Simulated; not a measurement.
# YAu: from pressures at one cell to lattice constants

```cif
data_structure
_symmetry_space_group_name_H-M 'Pm-3m'
_symmetry_Int_Tables_number 221
_cell_length_a 3.5590
_cell_length_b 3.5590
_cell_length_c 3.5590
_cell_angle_alpha 90.000
_cell_angle_beta 90.000
_cell_angle_gamma 90.000
_cell_volume 45.08
loop_
_atom_site_label
_atom_site_type_symbol
_atom_site_symmetry_multiplicity
_atom_site_Wyckoff_symbol
_atom_site_fract_x
_atom_site_fract_y
_atom_site_fract_z
_atom_site_occupancy
Y1 Y 1 b 0.50000 0.50000 0.50000 1
Au1 Au 1 a 0.00000 0.00000 0.00000 1
```

The runs use the primitive cell with vectors (3.559, 0.000, 0.000), (0.000, 3.559, 0.000), (0.000, 0.000, 3.559) Å, to which the k mesh refers.

The cell is COD entry 1510318, as deposited and not checked against the literature; nothing was relaxed.

No spin–orbit coupling, which matters for the heavy atoms here.

All-electron LAPW, scalar-relativistic.

Settings: a Γ-centred 10×10×10 k mesh, Fermi–Dirac smearing of 0.05 eV, basis error target 1 meV/atom, no spin polarisation.

With PBE, a Birch–Murnaghan fit over five volumes gives V0 = 23.47 Å³/atom, B0 = 86.3 GPa and B0′ = 4.40. At the listed cell (22.54 Å³/atom) the functionals give these pressures:

```json
{"functional": "PBE", "P (GPa)": "3.81"}
{"functional": "LDA", "P (GPa)": "-3.44"}
{"functional": "PBEsol", "P (GPa)": "-0.54"}
{"functional": "r²SCAN", "P (GPa)": "2.39"}
```

Taking the stiffness at this cell, B = B0 + B0′P = 103.0 GPa, to hold for all functionals, estimate each one's zero-pressure volume for this shape.

Murnaghan's form from the cell, V0 = V (1 − B0′P/B)^(−1/B0′), gives LDA 21.85, PBEsol 22.42, r²SCAN 23.10 Å³/atom, against 23.47 for PBE; in length, LDA -2.4 %, PBEsol -1.5 %, r²SCAN -0.5 % from PBE. Each functional's own stiffness differs, by 20 to 30 % at times, and the shifts of volume are uncertain by as much.

A second PBEsol run at V/V(cell) = 1.04 gives -3.93 GPa. Use both PBEsol points to improve its estimate.

The mean modulus over that step is −ΔP/Δln V = 86 GPa. A Murnaghan curve with the same B0′ through both points has B0 = 96 GPa and V0 = 22.41 Å³/atom, which confirms the first estimate of 22.42.

A second r²SCAN run at V/V(cell) = 0.96 gives 7.07 GPa. Use both r²SCAN points to improve its estimate.

The mean modulus over that step is −ΔP/Δln V = 115 GPa. A Murnaghan curve with the same B0′ through both points has B0 = 94 GPa and V0 = 23.09 Å³/atom, which confirms the first estimate of 23.10.

Run times: 10 timed runs behind this (inputs of 2 atoms) took 18 to 33 s of wall time each (median 24 s), on one thread of Arm Neoverse V1 (where recorded). Launch command: `dft run input.yaml --threads 1 --pin off --max-ram 2048MiB --backend cpu --events-out ev --progress --plain --runs-dir out`. Some hosts were shared, and the program was a development build.
